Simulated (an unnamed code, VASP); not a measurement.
# Ti15BO32 (B_Ti): VASP beside the unnamed code, part 2 of 2

Wanted: the spread between two codes on one cell, functional and k mesh. The cell is taken from a series of runs on this material, whose earlier steps may have relaxed, scaled, displaced or heated it; both programs get it as it stands.

VASP 6.6.1 and the unnamed code.

So far. Step 2 (VASP: single point, PBE, pair 1): The run ends at a pressure of 5.34 GPa, with forces up to 0.38 eV/Å.

**6. VASP: single point, PBE, pair 2**

Level of this step: PBE, spin-polarised from a ferromagnetic start; plane waves and PAW (Ti_sv, O, B) (VASP).

The same cell, functional, mesh and smearing now go to VASP, with its own data sets.

INCAR

```
SYSTEM = Ti15BO32
PREC = Accurate
ENCUT = 520
EDIFF = 1E-06
NELM = 200
ISMEAR = -1
SIGMA = 0.01
LREAL = Auto
ALGO = Normal
GGA = PE
NBANDS = 224
ISPIN = 2
MAGMOM = -0 -0.02 0 0 -0 -0 -0 -0 -0 -0.01 0 -0 -0 -0 -0 0 0 0 0.01 0 0.23 0 0.02 0.04 0 0 0.01 0 0.02 0.01 0.01 0.45 0 0.01 0.01 0 0 0 0.04 0.01 0 0.01 0 0 0.01 0 0 -0
LASPH = .TRUE.
LMAXMIX = 4
LORBIT = 11
LWAVE = .FALSE.
LCHARG = .FALSE.
ISIF = 2
NUPDOWN = 1
GGA_COMPAT = .FALSE.
NCORE = 2
```

POSCAR

```
Ti15BO32
1.0
    7.5557214537      0.0000000000      0.0000000000
    0.0000000000      7.5557214537      0.0000000000
    0.0000000000      0.0000000000      9.5834772461
Ti O B
15 32 1
Direct
    0.9930791775      0.0068989802      0.0009937478
    0.2344837589      0.2629310689      0.5082875913
    0.9943522765      0.2510241098      0.2614407883
    0.2538649734      0.0040190368      0.7549782734
    0.9887075238      0.5004910567      0.9958558024
    0.2489615036      0.7558891707      0.4977671596
    0.0011070303      0.7466205113      0.2473191196
    0.2582663816      0.5043793468      0.7538507213
    0.5008977837      0.0090266446      0.0029402154
    0.5032381980      0.2375837316      0.2735650160
    0.7513699484      0.0080516142      0.7396667903
    0.5050439995      0.4960474553      0.9994720050
    0.7457950707      0.7569427052      0.4962095425
    0.5045657529      0.7374984407      0.2473753679
    0.7564143298      0.4961753680      0.7211993215
    0.9927299555      0.2325726702      0.4737120611
    0.2503898557      0.9923931241      0.9575812969
    0.9836857926      0.0064095131      0.2087361325
    0.2333208105      0.2564377360      0.7105825111
    0.0036331878      0.2519477906      0.0484335356
    0.2615326959      0.0038787036      0.5436549576
    0.9958108279      0.0196142840      0.7933477136
    0.2389986291      0.2635452357      0.3002384732
    0.0099085544      0.7537214745      0.4524967362
    0.2515609380      0.4962667273      0.9537363865
    0.9744962790      0.4967673615      0.2093721638
    0.2425450070      0.7566068644      0.7079471725
    0.0040325044      0.7489751744      0.0426576868
    0.2680377484      0.5045771083      0.5428320711
    0.9934709306      0.5045146951      0.7874722659
    0.2514196577      0.7527455913      0.2872824989
    0.4727106207      0.1958801383      0.4755358542
    0.7484289089      0.9975800867      0.9541431915
    0.5032399629      0.0041742474      0.2111472749
    0.7490436723      0.2506152304      0.6495132177
    0.5018902733      0.2493535826      0.0520013163
    0.7846049027      0.0033144162      0.5300159031
    0.5007062995      0.0302187971      0.7934399885
    0.7398394475      0.2442773981      0.3556794969
    0.4993549977      0.7532162607      0.4534072174
    0.7488522843      0.4879713274      0.9510815705
    0.5120363327      0.4905754800      0.2147268164
    0.7293428124      0.7667555334      0.7029521249
    0.5030881585      0.7456762084      0.0449515439
    0.7773341512      0.5273999038      0.5334976904
    0.5053080683      0.4948100215      0.7870509300
    0.7508145410      0.7616029632      0.2898699042
    0.8093369896      0.1877416982      0.5028152690
```

KPOINTS

```
Automatic mesh
0
Gamma
1 1 1
0 0 0
```

PAW data sets: Ti_sv, O and B (PBE family, release 64).

Started as:

```sh
$ mpirun -np 8 vasp_gam
```

Numbers of over 12 decimals in the logs are rounded to 6 here.

The program printed:

```text
[... set-up lines as in an earlier step ...]
 entering main loop
       N       E                     dE             d eps       ncg     rms          rms(c)
DAV:   1     0.746931721473E+04    0.74693E+04   -0.20667E+05   896   0.208E+03
DAV:   2     0.142174722926E+04   -0.60476E+04   -0.58054E+04   896   0.652E+02
DAV:   3    -0.323262018496E+03   -0.17450E+04   -0.16536E+04  1112   0.289E+02
DAV:   4    -0.537564142906E+03   -0.21430E+03   -0.21304E+03  1224   0.112E+02
[...]
DAV:  18    -0.424418993196E+03   -0.55627E-05   -0.14982E-05  1160   0.139E-02    0.751E-03
DAV:  19    -0.424418996287E+03   -0.30911E-05   -0.64435E-06   976   0.898E-03    0.408E-03
DAV:  20    -0.424418997228E+03   -0.94160E-06   -0.10929E-06   552   0.473E-03
   1 F= -.42441900E+03 E0= -.42441900E+03  d E =-.148772E-11  mag=     1.0000
```

OUTCAR, selected parts (step 6):

```text
  Total       -1.2175609      1.0595324     19.0616718      0.3686910      0.6427521      0.2889816
  in kB       -3.5655480      3.1027718     55.8208669      1.0796876      1.8822577      0.8462639
  external PRESSURE =      18.4526969 kB  Pullay stress =       0.0000000 kB

 POSITION                                       TOTAL-FORCE (eV/Angst)
 -----------------------------------------------------------------------------------
      7.50343      0.05213      0.00952         0.015543     -0.000751     -0.006768
      1.77169      1.98663      4.87116         0.433169      0.033289     -0.189647
      7.51305      1.89667      2.50551         0.004056     -0.006811      0.048354
      1.91813      0.03037      7.23532        -0.004843     -0.017568      0.027509
      7.47040      3.78157      9.54376         0.063400      0.009811      0.032637
      1.88108      5.71129      4.77034         0.140398     -0.064823      0.032157
      0.00836      5.64126      2.37018         0.019864     -0.028266     -0.124449
      1.95139      3.81095      7.22451         0.007237     -0.000657     -0.050607
      3.78464      0.06820      0.02818        -0.017683     -0.034895      0.016686
      3.80233      1.79512      2.62170        -0.121094      0.037778      0.360205
      5.67714      0.06084      7.08858        -0.010713      0.037614      0.068780
      3.81597      3.74800      9.57842        -0.059622      0.024262      0.035793
      5.63502      5.71925      4.75541        -0.072265      0.123244      0.036687
      3.81236      5.57233      2.37072        -0.019068     -0.028478     -0.049739
[...]
-----------------------------------------------------------------------------------
    total drift:                               -0.016559     -0.020815      0.011996

  FREE ENERGIE OF THE ION-ELECTRON SYSTEM (eV)
  ---------------------------------------------------
  free  energy   TOTEN  =      -424.4189972283 eV

  energy  without entropy=     -424.4189972283  energy(sigma->0) =     -424.41899723

 magnetization (x)
# of ion       s       p       d       tot
------------------------------------------
    1       -0.000   0.000  -0.001  -0.000
    2       -0.001  -0.001  -0.023  -0.025
    3       -0.000   0.001   0.003   0.005
    4       -0.000   0.001  -0.000   0.000
    5       -0.000   0.000  -0.000   0.000
    6       -0.001   0.000  -0.005  -0.005
    7       -0.000  -0.000  -0.001  -0.001
    8       -0.000   0.000  -0.001  -0.000
    9       -0.000   0.001  -0.001  -0.000
   10       -0.001  -0.000  -0.017  -0.018
   11       -0.000   0.000   0.000   0.000
   12       -0.000   0.000  -0.001  -0.001
   13       -0.000  -0.000  -0.003  -0.003
[...]
--------------------------------------------------
tot          0.012   0.876  -0.050   0.838

[... 2 parts as in an earlier step ...]

[... 1 further part left out ...]
[key lines of the parts left out:]
E-fermi :   3.4717
```

The magnetic state follows from one typed start and may not be the lowest.

**7. Side by side**

What differs besides the data sets and the points named for the pairs above, as far as they apply: VASP starts from the moments at which the unnamed code ended; site moments are counted in spheres of each program's own size. Total energies have different zeros and are not compared.

Compared:

| quantity | unnamed code | VASP | difference |
| --- | --- | --- | --- |
| total moment, fixed by the input (μB) | 1.00 | 1.00 | 0.00 |
| moment on O32 (μB) | 0.45 | 0.43 | +0.01 |
| moment on O21 (μB) | 0.23 | 0.22 | +0.01 |

Forces on 9 of the 48 atoms, those with the largest forces and the largest differences (eV/Å; atoms numbered as in POSCAR):

| atom | unnamed code x, y, z | VASP x, y, z |
| --- | --- | --- |
| Ti2 | 0.461, 0.043, -0.191 | 0.433, 0.033, -0.190 |
| Ti10 | -0.119, -0.009, 0.374 | -0.121, 0.038, 0.360 |
| Ti13 | -0.089, 0.047, 0.055 | -0.072, 0.123, 0.037 |
| Ti15 | -0.015, 0.011, 0.102 | -0.050, -0.005, 0.182 |
| O19 | -0.050, -0.016, 0.164 | -0.058, -0.024, 0.188 |
| O23 | -0.071, 0.053, -0.168 | -0.031, 0.054, -0.184 |
| O24 | -0.074, 0.006, 0.144 | -0.126, 0.010, 0.169 |
| O45 | 0.085, -0.148, -0.205 | 0.107, -0.245, -0.288 |
| B48 | -0.089, 0.116, -0.051 | -0.108, 0.146, -0.062 |

The forces differ by 24 meV/Å r.m.s., which is 25.7 % of the r.m.s. force of 0.092 eV/Å (both taken over all components).

**8. The unnamed code: single point, r2SCAN**

A single point takes one fixed geometry, so differences don't come from the geometry; what else differs is listed under the comparison.

The cell is taken from a series of runs on this material, whose earlier steps may have relaxed, scaled, displaced or heated it; both programs get it as it stands.

input.yaml

```yaml
crystal:
  checkpoint: "../qm1.relax.run"
  host: checkpoint
total_charge: -1
basis:
  ecutwfc: 500
  xc_grid: 2
hamiltonian:
  xc: r2scan
kpoints:
  mp_grid: { grid: [2, 2, 2], shift: [0.5, 0.5, 0.5] }
scf:
  occupations: { method: fermi_dirac, width: 0.01 }
  max_iter: 100
output:
  forces: true
  eigenvalues: true
  charged_corrections:
    epsilon: [6.86, 6.86, 6.3]
    static_epsilon: [66.3, 66.3, 30.29]
    defect_position: [0.75, 0.25, 0.5]
  eigenstates: { localisation: true }
  populations: true
  band_densities: [{ bands: [v1, v1] }, { bands: [c1, c1] }]
  write_density: true
  write_potential: true
  volumetric_format: npy
checkpoint:
  read: "../qm1.relax.run"
  write: "../qm1.point.run"
  compress: false
  write_wavefunctions: false
  write_every: 100000
```

Started as:

```sh
$ dft run input.yaml --threads 4 --pin off --max-ram 6594MiB --backend cpu --events-out ev --progress --plain --runs-dir out
```

The program printed:

```text
[...]
Crystal: 48 atoms, lattice volume = 547.110 Å³
Basis set: ecut = 500 eV, 13875 PW (Γ), exchange–correlation on 120×120×144 points (8 copies of the dense FFT grid, shifted against one another)
Bands: 236, of which v1, the nominal top of the filled ones, is band 188 counted from 1 (187 counted from 0)
Symmetry: 1 space group operations
[...]
k-points: 4 of 8 (time reversal used)
[...]
0     Ti     10.5582
     1     Ti     10.6064
     2     Ti     10.5483
     3     Ti     10.5802
     4      O      6.5552
     5      O      6.7114
     6      O      6.7091
     7      O      6.6835
[...]
44      O      6.7049
    45      O      6.5924
    46      O      6.7027
    47      O      6.6833
  spilling = 0.003725 (of n_electrons = 376.000000)
--- Band densities, each state counted as filled ---
  window                                       electrons  max residual (eV)  cut levels
  bands: [v1, v1]                               2.000000             2.6e-9           0
  bands: [c1, c1]                               2.000000             2.3e-5           0
```

Wall time 56 s (4 threads of Arm Neoverse V2, shared host).

**9. VASP: single point, r2SCAN**

The same cell, functional, mesh and smearing now go to VASP, with its own data sets.

INCAR

```
SYSTEM = Ti15BO32
PREC = Accurate
ENCUT = 580
EDIFF = 1E-06
NELM = 120
ISMEAR = -1
SIGMA = 0.01
LREAL = Auto
ALGO = Normal
METAGGA = R2SCAN
LASPH = .TRUE.
NELECT = 376
NBANDS = 224
LORBIT = 11
LWAVE = .FALSE.
LCHARG = .FALSE.
ISIF = 2
ISYM = 0
GGA_COMPAT = .FALSE.
EFERMI = MIDGAP
LMIXTAU = .TRUE.
KPAR = 4
```

POSCAR

```
Ti15BO32
1.0
    7.5557214537      0.0000000000      0.0000000000
    0.0000000000      7.5557214537      0.0000000000
    0.0000000000      0.0000000000      9.5834772461
Ti O B
15 32 1
Direct
    0.9984044111      0.0019546841      0.0004168230
    0.2544719149      0.2465065975      0.5040248018
    0.9895567082      0.2503063590      0.2786827103
    0.2441752731      0.0020443742      0.7520483141
    0.0014863975      0.4870003082      0.0049253183
    0.2545789387      0.7464591987      0.5002379692
    0.9967073757      0.7520024692      0.2478205531
    0.2461661838      0.4999749572      0.7529213899
    0.5133920743      0.9991518341      0.9950875797
    0.5070489351      0.2487083169      0.2583496910
    0.7460492621      0.0096559269      0.7213683364
    0.5068943049      0.4940231180      0.9995182077
    0.7544941374      0.7456821088      0.4960939678
    0.4980787771      0.7513308725      0.2466852304
    0.7498675671      0.4928897355      0.7410627237
    0.0227457614      0.2514722361      0.4671121073
    0.2474229497      0.0065493762      0.9546676151
    0.9951109252      0.0061457001      0.2135696124
    0.2617952714      0.2461353978      0.7107072500
    0.9893550955      0.2487770452      0.0498393320
    0.2546855546      0.9942890900      0.5457292785
    0.9941816316      0.0049318878      0.7857751084
    0.2673331366      0.2435538169      0.2986264956
    0.0044541113      0.7443358188      0.4546377795
    0.2482875700      0.5060708410      0.9590586062
    0.0047602966      0.4940598470      0.2126543836
    0.2526852902      0.7467064902      0.7119137483
    0.9935279225      0.7523098995      0.0453598248
    0.2485244130      0.5016431392      0.5488188418
    0.9981138986      0.4713833273      0.7931801873
    0.2522982962      0.7539020296      0.2884300921
    0.5055525929      0.2695865980      0.4740498312
    0.7519058319      0.0105237784      0.9504227703
    0.5270061824      0.0024733243      0.2071382059
    0.7419398241      0.2512230870      0.6537419116
    0.4970791969      0.2491812963      0.0460003088
    0.7338912460      0.9760755941      0.5327392466
    0.5067124085      0.9956203128      0.7880762983
    0.7481988509      0.2636075073      0.3449555231
    0.4962233975      0.7427167165      0.4510741829
    0.7514278834      0.5037848888      0.9538341153
    0.5169219720      0.4981841261      0.2057486153
    0.7634773047      0.7329677402      0.7014786955
    0.4939989130      0.7521062452      0.0404623141
    0.7269290964      0.4949253326      0.5269870754
    0.5031383671      0.4830018881      0.7934772753
    0.7530211209      0.7439873449      0.2895849002
    0.6839538867      0.3159070675      0.4999207581
```

KPOINTS

```
Points of the shifted mesh
8
Reciprocal
 0.2500000000  0.2500000000  0.2500000000 1
 0.2500000000  0.2500000000  0.7500000000 1
 0.2500000000  0.7500000000  0.2500000000 1
 0.2500000000  0.7500000000  0.7500000000 1
 0.7500000000  0.2500000000  0.2500000000 1
 0.7500000000  0.2500000000  0.7500000000 1
 0.7500000000  0.7500000000  0.2500000000 1
 0.7500000000  0.7500000000  0.7500000000 1
```

Started as:

```sh
$ mpirun -np 8 vasp_std
```

The program printed:

```text
[banner, memory and clock lines left out]
running    8 mpi-ranks, on    1 nodes
[...]
|                                                                             |
|           W    W    AA    RRRRR   N    N  II  N    N   GGGG   !!!           |
|           W    W   A  A   R    R  NN   N  II  NN   N  G    G  !!!           |
|           W    W  A    A  R    R  N N  N  II  N N  N  G       !!!           |
|           W WW W  AAAAAA  RRRRR   N  N N  II  N  N N  G  GGG   !            |
|           WW  WW  A    A  R   R   N   NN  II  N   NN  G    G                |
|           W    W  A    A  R    R  N    N  II  N    N   GGGG   !!!           |
|                                                                             |
|     For optimal performance we recommend to set                             |
|       NCORE = 2 up to number-of-cores-per-socket                            |
|     NCORE specifies how many cores store one orbital (NPAR=cpu/NCORE).      |
|     This setting can greatly improve the performance of VASP for DFT.       |
[...]
DAV:   5    -0.791239260170E+03   -0.13230E+02   -0.13222E+02  5872   0.235E+01BRMIX: very serious problems
 the old and the new charge density differ
 old charge density:   375.00000 new  376.00000
BRMIX: very serious problems
 the old and the new charge density differ
 old charge density:   375.00000 new  376.00000
BRMIX: very serious problems
 the old and the new charge density differ
 old charge density:   375.00000 new  376.00000
BRMIX: very serious problems
 the old and the new charge density differ
 old charge density:   375.00000 new  376.00000
    0.895E+01
DAV:   6    -0.596940157236E+03    0.19430E+03   -0.65207E+02  5040   0.104E+02    0.312E+01
DAV:   7    -0.553907323446E+03    0.43033E+02   -0.64899E+01  4416   0.214E+01    0.154E+01
DAV:   8    -0.576937945307E+03   -0.23031E+02   -0.12178E+01  4264   0.119E+01    0.564E+00
DAV:   9    -0.530321113077E+03    0.46617E+02   -0.12625E+01  3832   0.120E+01    0.424E+00
[...]
DAV:  22    -0.542734175388E+03   -0.24571E-05   -0.48454E-06  3440   0.851E-03    0.232E-03
DAV:  23    -0.542734177484E+03   -0.20957E-05   -0.11141E-06  2176   0.400E-03    0.117E-03
DAV:  24    -0.542734177066E+03    0.41766E-06   -0.54446E-07  2176   0.255E-03
   1 F= -.54273418E+03 E0= -.54273418E+03  d E =0.000000E+00
```

Parts of OUTCAR (step 9):

```text
  Total       12.4949278     12.0791915     -0.4765842     -0.6256885     -0.0881532      0.0091098
  in kB       36.5905838     35.3731271     -1.3956460     -1.8322880     -0.2581508      0.0266775
  external PRESSURE =      23.5226883 kB  Pullay stress =       0.0000000 kB

 POSITION                                       TOTAL-FORCE (eV/Angst)
 -----------------------------------------------------------------------------------
      7.54367      0.01477      0.00399        -0.096420      0.103114      0.013222
      1.92272      1.86254      4.83031         0.329551     -0.012004      0.626272
      7.47681      1.89125      2.67075         0.217766     -0.029937     -0.207193
      1.84492      0.01545      7.20724         0.169767     -0.127882     -0.211380
      0.01123      3.67964      0.04720        -0.061432      0.176387      0.066846
      1.92353      5.64004      4.79402        -0.064941      0.005368      0.005431
      7.53084      5.68192      2.37498         0.143248     -0.031105      0.245654
      1.85996      3.77767      7.21561         0.153935     -0.153653     -0.186836
      3.87905      7.54931      9.53640        -0.179076      0.057973     -0.065100
      3.83112      1.87917      2.47589         0.064275      0.013454     -0.056877
      5.63694      0.07296      6.91322         0.145526     -0.169840      0.187044
      3.82995      3.73270      9.57886        -0.188311      0.184941      0.008082
      5.70075      5.63417      4.75431        -0.023218     -0.365527     -0.608723
      3.76334      5.67685      2.36410         0.164092     -0.026909      0.218577
[...]
-----------------------------------------------------------------------------------
    total drift:                                0.002492     -0.013643     -0.002857

  FREE ENERGIE OF THE ION-ELECTRON SYSTEM (eV)
  ---------------------------------------------------
  free  energy   TOTEN  =      -542.7341770663 eV

  energy  without entropy=     -542.7341770663  energy(sigma->0) =     -542.73417707

[... 3 further parts left out ...]
[key lines of the parts left out:]
E-fermi :   4.3452
```

The run ends at a pressure of 2.35 GPa, with forces up to 0.71 eV/Å.

**10. Side by side**

What differs besides the data sets and the points named for the pairs above, as far as they apply: VASP keeps PBE cores, the unnamed code makes them for the functional; the cutoff is 500 eV in the unnamed code and 580 eV in VASP (PREC = Accurate, projectors in real space); in our runs with r2SCAN, forces from VASP's data set Ti_sv part from the unnamed code's all-electron ones, so neither program is the reference here. Total energies have different zeros and are not compared.

Compared:

| quantity | unnamed code | VASP | difference |
| --- | --- | --- | --- |
| gap on the k mesh (eV) | 3.144 | 3.166 | -0.022 |

Forces on 7 of the 48 atoms, those with the largest forces and the largest differences (eV/Å; atoms numbered as in POSCAR):

| atom | unnamed code x, y, z | VASP x, y, z |
| --- | --- | --- |
| Ti2 | 0.192, -0.024, 0.600 | 0.330, -0.012, 0.626 |
| Ti13 | 0.001, -0.225, -0.580 | -0.023, -0.366, -0.609 |
| O16 | -0.242, 0.005, -0.468 | -0.398, 0.008, -0.352 |
| O23 | -0.182, -0.031, -0.212 | -0.297, -0.037, -0.240 |
| O32 | 0.006, -0.014, -0.306 | -0.037, -0.034, -0.305 |
| O37 | 0.040, 0.223, 0.457 | 0.024, 0.386, 0.347 |
| O43 | -0.067, 0.162, 0.202 | -0.060, 0.272, 0.232 |

The forces differ by 45 meV/Å r.m.s., which is 28.3 % of the r.m.s. force of 0.159 eV/Å (both taken over all components). A gap on the mesh is an upper bound, since the band edges may lie between its points. The cell carries a charge of -1 e against a uniform background, so its pressure also hangs on how the neutralising background is counted, and in a defect's cell a gap may be the spacing between its levels.

**11. Results**

```
r.m.s. force difference (single point, PBE, pair 1) : 26 meV/Å
r.m.s. force difference (single point, PBE, pair 2) : 24 meV/Å
r.m.s. force difference (single point, r2SCAN)      : 45 meV/Å
```

What this shows: The r.m.s. force difference is 45 meV/Å (single point, r2SCAN), beyond the 12 meV/Å picked in this series as the mark of a large difference. What causes the difference of the single point, PBE, pair 1 pair stays open here. What causes the difference of the single point, PBE, pair 2 pair stays open here. What causes the difference of the single point, r2SCAN pair stays open here. How closely two codes agree says nothing of how well the functional describes the real material.

[Lines on the potential files, build, host, timing and source positions are cut from VASP's logs without a mark.]

[Logs are printed without paths, hosts, clocks, repeated set-up lines and the standing remarks that a program may print on its own settings, such as how far it seeks lower states.]

[Hosts, paths, dates, database ids (printed as entryN), source tags and the programs' standing remarks are cut or masked in the printed files.]

[VASP runs that did not converge can be left out without a line of their own.]
